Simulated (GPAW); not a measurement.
SrNbO3: relaxation of cell and atoms with PBEsol

Crystal: SrNbO3.

```xyz
5
Lattice="4.0697 0.0000 0.0000 0.0000 4.0697 0.0000 0.0000 0.0000 4.0697" Properties=species:S:1:pos:R:3 pbc="T T T"
Nb    0.0000    0.0000    0.0000
Sr    2.0348    2.0348    2.0348
O     2.0348    0.0000    0.0000
O     0.0000    0.0000    2.0348
O     0.0000    2.0348    0.0000
```

The cell comes from a database or a generator and needn't be the stable form of this composition.

```yaml
Program: GPAW 26.7.0
Task: relaxation of cell and atoms
Functional: PBEsol
Potentials_or_basis: PAW data sets generated in the run's folder for this functional
Cutoff: 800 eV
Basis: pw
k_mesh: 6 × 6 × 6
Occupations: fermi-dirac, width 0.05 eV
Spin: no spin polarisation
Target_pressure: 10 GPa
Maxiter: 150
Optimizer: BFGS
Fmax: 0.02 eV/Å
Max_steps: 60
Target_pressure: 10 GPa
Convergence: density=1e-05 forces=0.0001
```

```yaml
Relaxed_volume: 12.31 Å³/atom
Relaxed_cell: a = 3.948 Å, b = 3.948 Å, c = 3.948 Å, α = 90.00°, β = 90.00°, γ = 90.00°
Space_group_after_relaxing_to_0.05_Å: Pm-3m (No. 221)
Energy_change_on_relaxing_the_enthalpy_is_what_falls: +4.2 meV/atom
Ionic_steps: 4
Pressure_after_relaxing: 9.8 GPa
Band_gap_on_the_k_mesh: none (metal or under the smearing width)
```

Step by step:
| step | energy change (eV) | largest force (eV/Å) | pressure (GPa) | volume (Å³) |
| --- | --- | --- | --- | --- |
| 1 | 0.0000 | 0.0000 | -7.49 | 67.40 |
| 2 | -0.0337 | 0.0000 | -5.49 | 66.56 |
| 3 | 0.0602 | 0.0000 | 12.00 | 60.97 |
| 4 | 0.0212 | 0.0000 | 9.83 | 61.54 |

Final structure:
```yaml
crystal:
  lattice:
    - [3.94800, 0.00000, 0.00000]
    - [0.00000, 3.94800, 0.00000]
    - [0.00000, 0.00000, 3.94800]
  atoms:
    - { symbol: Nb, position: [0.00000, 0.00000, 0.00000] }
    - { symbol: Sr, position: [0.50000, 0.50000, 0.50000] }
    - { symbol: O, position: [0.50000, 0.00000, 0.00000] }
    - { symbol: O, position: [0.00000, 0.00000, 0.50000] }
    - { symbol: O, position: [0.00000, 0.50000, 0.00000] }
```

Levels at points of the mesh, in eV from the Fermi level:
| k point | band 16 | band 17 | band 18 | band 19 | band 20 | band 21 | band 22 | band 23 | band 24 | band 25 |
| --- | --- | --- | --- | --- | --- | --- | --- | --- | --- | --- |
| (0.00, 0.00, 0.00) | -4.95 | -4.95 | -4.08 | -4.08 | -4.08 | -1.26 | -1.26 | -1.26 | 1.64 | 1.64 |
| (0.50, 0.00, 0.00) | -6.01 | -6.01 | -5.72 | -4.29 | -4.29 | -0.93 | 1.69 | 1.69 | 3.53 | 3.54 |
| (0.50, 0.50, 0.00) | -6.75 | -5.31 | -5.31 | -4.70 | -3.82 | 1.74 | 1.74 | 2.62 | 3.72 | 4.74 |
| (0.50, 0.50, 0.50) | -7.72 | -7.72 | -3.74 | -3.74 | -3.74 | 3.09 | 3.09 | 3.09 | 3.10 | 3.10 |

Run time: 3.1 min on 1 thread of Arm Neoverse V1 (shared host), peak memory 0.31 GiB.

Caveat: the real-space grid changes only in steps as the cell moves; an odd number of electrons without spin polarisation forces a metal; a magnetic or distorted state may lie lower.
